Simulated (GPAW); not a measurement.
The system is ZrSeS.

```
Zr Se S
1.0
     3.75002    0.00000    0.00000
    -1.87501    3.24762    0.00000
     0.00000    0.00000    6.23482
Zr Se S
1 1 1
Direct
  0.00000 0.00000 0.01251
  0.66667 0.33333 0.75338
  0.33333 0.66667 0.23411
```

The cell comes from a database or a generator and needn't be the stable form of this composition.

Base run:

- Program: GPAW 26.7.0
- Functional: PBEsol
- Potentials or basis: PAW data sets generated in the run's folder for this functional
- Cutoff: 600 eV
- Basis: pw
- k mesh: 7 × 7 × 4
- Occupations: fermi-dirac, width 0.05 eV
- Spin: no spin polarisation
- Hubbard terms: Zr d U = 1 eV

Its results: band gap on the k mesh 0.80 eV, indirect (least direct gap 1.40 eV); pressure -1.8 GPa; largest force 0.093 eV/Å.

Problem. The run is repeated on the same cell with these changes: hubbard terms from Zr d U = 1 eV to Zr d U = 8 eV. What comes out?

Solution. Band gap on the k mesh 1.89 eV, indirect (least direct gap 2.77 eV); pressure 4.4 GPa; largest force 0.717 eV/Å.

Caveats: this functional lacks dispersion, which binds the layers, so the pressure and a relaxed spacing across them are unreliable.

A k mesh can miss the band edges.

Not every run made on this cell is shown here.

Timing: of two timed runs behind this (PBEsol+U band structure; inputs of 3 atoms), the shorter needed 2 min of wall time and the longer 2.2 min, on one thread of Arm Neoverse V1. The hosts were shared with other jobs, which can slow a run.
